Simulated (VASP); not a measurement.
# Other elements: equation of state

PBEsol, VASP 6.6.1. Volumes (times the given one): 0.91, 0.94, 0.97, 1, 1.03, 1.06, 1.09.

| System | Space group | k mesh | Equilibrium volume (Å³/atom) | Bulk modulus (GPa) | Pressure derivative of the modulus |
|---|---|---|---|---|---|
| Sc | P4/nmm | 8 × 8 × 13 | 23.779 | 53.7 | 3.0 |
| Ga | Cmcm | 12 × 12 × 10 | 18.067 | 58.3 | 4.7 |
| Rb | I4/mmm | 8 × 8 × 8 | 86.800 | 3.0 | 3.8 |
| Sn | I4_1/amd | 12 × 12 × 12 | 26.835 | 56.3 | 5.0 |
| Au | Cmcm | 17 × 17 × 9 | 17.045 | 173.6 | 6.0 |

Limits: Every volume keeps the cell's shape and the atoms' fractional positions, so the modulus is that of a clamped cell, stiffer than the relaxed one, above all in layered crystals.

## Input for Ga (Cmcm)

INCAR:
```
GGA = PS
ISMEAR = 1
SIGMA = 0.1
LWAVE = F
LCHARG = F
ISIF = 2
NSW = 0
ENCUT = 650
PREC = Accurate
LASPH = T
LREAL = F
ALGO = Normal
EDIFF = 1E-7
NELM = 120
GGA_COMPAT = F
KPAR = 2
```

KPOINTS:
```
k-points
0
Gamma
  12 12 10
```

POSCAR.step1:
```
Ga
1.0
    1.4051255571     -3.9391968204      0.0000000000
    1.4051255571      3.9391968204      0.0000000000
    0.0000000000      0.0000000000      3.0718951834
Ga
2
Direct
    0.1330000000      0.8670000000      0.7500000000
    0.8670000000      0.1330000000      0.2500000000
```

POSCAR.step2:
```
Ga
1.0
    1.4203998576     -3.9820175319      0.0000000000
    1.4203998576      3.9820175319      0.0000000000
    0.0000000000      0.0000000000      3.1052879646
Ga
2
Direct
    0.1330000000      0.8670000000      0.7500000000
    0.8670000000      0.1330000000      0.2500000000
```

POSCAR.step3:
```
Ga
1.0
    1.4353525339     -4.0239365864      0.0000000000
    1.4353525339      4.0239365864      0.0000000000
    0.0000000000      0.0000000000      3.1379776086
Ga
2
Direct
    0.1330000000      0.8670000000      0.7500000000
    0.8670000000      0.1330000000      0.2500000000
```

POSCAR.step4:
```
Ga
1.0
    1.4500000000     -4.0650000000      0.0000000000
    1.4500000000      4.0650000000      0.0000000000
    0.0000000000      0.0000000000      3.1700000000
Ga
2
Direct
    0.1330000000      0.8670000000      0.7500000000
    0.8670000000      0.1330000000      0.2500000000
```

POSCAR.step5:
```
Ga
1.0
    1.4643573694     -4.1052501424      0.0000000000
    1.4643573694      4.1052501424      0.0000000000
    0.0000000000      0.0000000000      3.2013881799
Ga
2
Direct
    0.1330000000      0.8670000000      0.7500000000
    0.8670000000      0.1330000000      0.2500000000
```

POSCAR.step6:
```
Ga
1.0
    1.4784385925     -4.1447261231      0.0000000000
    1.4784385925      4.1447261231      0.0000000000
    0.0000000000      0.0000000000      3.2321726471
Ga
2
Direct
    0.1330000000      0.8670000000      0.7500000000
    0.8670000000      0.1330000000      0.2500000000
```

POSCAR.step7:
```
Ga
1.0
    1.4922565765     -4.1834641266      0.0000000000
    1.4922565765      4.1834641266      0.0000000000
    0.0000000000      0.0000000000      3.2623816190
Ga
2
Direct
    0.1330000000      0.8670000000      0.7500000000
    0.8670000000      0.1330000000      0.2500000000
```

Commands (each step's output is kept before the next begins):
```
cat potpaw_PBE.64/Ga_d_GW/POTCAR > POTCAR
cp POSCAR.step1 POSCAR
mpirun -np 2 vasp_std > vasp.out
cp POSCAR.step2 POSCAR
mpirun -np 2 vasp_std > vasp.out
cp POSCAR.step3 POSCAR
mpirun -np 2 vasp_std > vasp.out
cp POSCAR.step4 POSCAR
mpirun -np 2 vasp_std > vasp.out
cp POSCAR.step5 POSCAR
mpirun -np 2 vasp_std > vasp.out
cp POSCAR.step6 POSCAR
mpirun -np 2 vasp_std > vasp.out
cp POSCAR.step7 POSCAR
mpirun -np 2 vasp_std > vasp.out
```

Run times: 5 timed runs behind this (PBEsol equation of state) took 2.6 to 9.8 min of wall time each (median 6.2 min), on 1 to 8 MPI ranks of various AMD EPYC and Intel Xeon processors. The hosts were shared with other jobs, which can slow a run.
